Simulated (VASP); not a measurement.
# EuMg2Bi2: relaxation of cell and atoms with PBE

The system is EuMg2Bi2.

```
CELL_PARAMETERS angstrom
4.77160 0.00000 0.00000
-2.38580 4.13233 0.00000
0.00000 0.00000 7.83650
ATOMIC_POSITIONS crystal
Bi 0.33333 0.66667 0.75008
Bi 0.66667 0.33333 0.24992
Eu 0.00000 0.00000 0.00000
Mg 0.33333 0.66667 0.37240
Mg 0.66667 0.33333 0.62760
```

* Program: VASP 6.6.1
* Task: relaxation of cell and atoms
* Functional: PBE
* Potentials or basis: VASP PAW PBE potentials, release 64 (Bi, Eu, Mg)
* Cutoff: 600 eV
* k mesh: 5 × 5 × 3
* Occupations: fermi-dirac, width 0.05 eV
* Spin: collinear spin, ferromagnetic start
* Starting moments: [0.0, 0.0, 7.0, 0.0, 0.0] μB
* Further INCAR settings: ALGO = Normal; EDIFF = 1e-06; IBRION = 2; EDIFFG = -0.01; NSW = 40; ISIF = 3

```yaml
Relaxed_volume: 31.85 Å³/atom
Relaxed_cell: a = 4.849 Å, b = 4.849 Å, c = 7.822 Å, α = 90.00°, β = 90.00°, γ = 120.00°
Space_group_after_relaxing_to_0.05_Å: P-3m1 (No. 164)
Energy_gained_by_relaxing: 5.7 meV/atom
Ionic_steps: 17
Pressure_after_relaxing: 0.0 GPa
Largest_force_after_relaxing: 0.008 eV/Å
Band_gap_on_the_k_mesh: none (metal or under the smearing width)
Net_moment: 6.98 μB per cell
Site_moments: Bi -0.03; Eu +6.64; Mg -0.00 μB
Valence_electrons_inside_the_program's_atomic_spheres: Bi 4.11; Eu 14.76; Mg 0.32
```

Forces on the atoms (eV/Å):
```
Bi   0.000  0.000 -0.008
Bi   0.000  0.000  0.008
Eu   0.000  0.000  0.000
Mg   0.000  0.000 -0.005
Mg   0.000  0.000  0.005
```

The path:
```csv
step,energy change (eV),largest force (eV/Å),pressure (GPa),volume (Å³)
1,0.0000,0.2099,1.28,154.52
2,-0.0242,0.0953,-0.89,160.10
3,-0.0233,0.1168,0.17,158.97
4,-0.0237,0.1115,0.10,159.25
5,-0.0241,0.1032,0.00,159.67
6,-0.0242,0.0992,-0.04,159.88
7,-0.0257,0.0851,-0.02,159.69
8,-0.0280,0.0437,0.05,159.11
9,-0.0281,0.0335,0.06,158.97
10,-0.0284,0.0127,-0.06,159.37
11,-0.0284,0.0151,-0.07,159.32
12,-0.0284,0.0163,-0.05,159.29
13,-0.0285,0.0067,0.05,158.99
14,-0.0285,0.0100,0.06,159.09
15,-0.0285,0.0123,0.04,159.16
16,-0.0285,0.0145,0.03,159.23
17,-0.0285,0.0076,0.02,159.25
```

Final structure:
```yaml
crystal:
  lattice:
    - [4.84871, 0.00000, 0.00000]
    - [-2.42436, 4.19911, 0.00000]
    - [0.00000, 0.00000, 7.82167]
  atoms:
    - { symbol: Bi, position: [0.33333, 0.66667, 0.75487] }
    - { symbol: Bi, position: [0.66667, 0.33333, 0.24513] }
    - { symbol: Eu, position: [0.00000, 0.00000, 0.00000] }
    - { symbol: Mg, position: [0.33333, 0.66667, 0.37108] }
    - { symbol: Mg, position: [0.66667, 0.33333, 0.62892] }
```

Levels at points of the mesh, in eV from the Fermi level:
Spin up:
```csv
k point,band 15,band 16,band 17,band 18,band 19,band 20,band 21,band 22,band 23
"(0.00, 0.00, 0.00)",-0.32,-0.29,-0.24,0.05,0.05,0.06,0.38,1.23,1.43
```
Spin down:
```csv
k point,band 10,band 11,band 12,band 13,band 14,band 15
"(0.00, 0.00, 0.00)",-0.65,-0.65,-0.56,-0.06,0.29,1.77
```

It took 19 min on 1 thread of Intel(R) Xeon(R) 6975P-C (Granite Rapids) (shared host), peak memory 0.49 GiB.

Caveat: spin-orbit coupling is left out, which moves the levels of the heavy elements; without U or exact exchange the f levels are misplaced, which can close gaps and shift moments and volumes. The state reached can hang on the start; a lower one may exist.
